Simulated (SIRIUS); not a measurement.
**GaAs under changes of volume**

One of the cells (23.197 Å³/atom); the others are scaled copies at fixed shape and fractional positions:

```
As Ga
1.0
     4.02004    0.00000    0.00000
    -2.01002    3.48146    0.00000
     0.00000    0.00000    6.62973
As Ga
2 2
Direct
  0.66667 0.33333 0.87402
  0.33333 0.66667 0.37402
  0.66667 0.33333 0.49998
  0.33333 0.66667 0.99998
```

Measurements of this composition are mostly on another form, of space group No. 216.

| Item | Value |
| --- | --- |
| Program | SIRIUS 7.12.0 |
| Functional | PBEsol |
| Potentials or basis | all-electron FP-LAPW |
| Cutoff | 193 eV |
| Basis | apw+lo standard |
| k mesh | 8 × 8 × 4 |
| Occupations | fermi-dirac, width 0.05 eV |
| Spin | no spin polarisation |

```csv
volume (Å³/atom),energy over the lowest point (meV/atom),gap on the mesh (eV)
21.377,?,?
21.832,5.16,0.71
22.287,0.00,0.55
23.197,2.12,0.26
23.652,8.20,0.12
24.106,17.54,none
```

Question: What does the run at 21.377 Å³/atom give?

Answer: Energy over the lowest point 15.41 meV/atom; gap on the mesh 0.78 eV.

Worked out: A Birch-Murnaghan fit of order 3 (a polynomial in V^(-2/3)) to the other rows has its minimum at 22.61 Å³/atom with B0 = V·E''(V) = 68 GPa and B' = 4.7 at fixed shape and positions, which overstates the stiffness. It gives 14.99 meV/atom at 21.377 Å³/atom, against the run's 15.41.

Energies are extrapolated to zero smearing.

Spin-orbit coupling on As, Ga is left out.

A gap of «none» marks a metal or a gap under the smearing width.

Run times: 6 timed runs behind this (PBEsol equation of state; inputs of 4 atoms) took 3.7 to 4.4 min of wall time each (median 4 min), on one thread of Intel Xeon Platinum 8259CL (Skylake/Cascade Lake). The hosts were shared with other jobs.
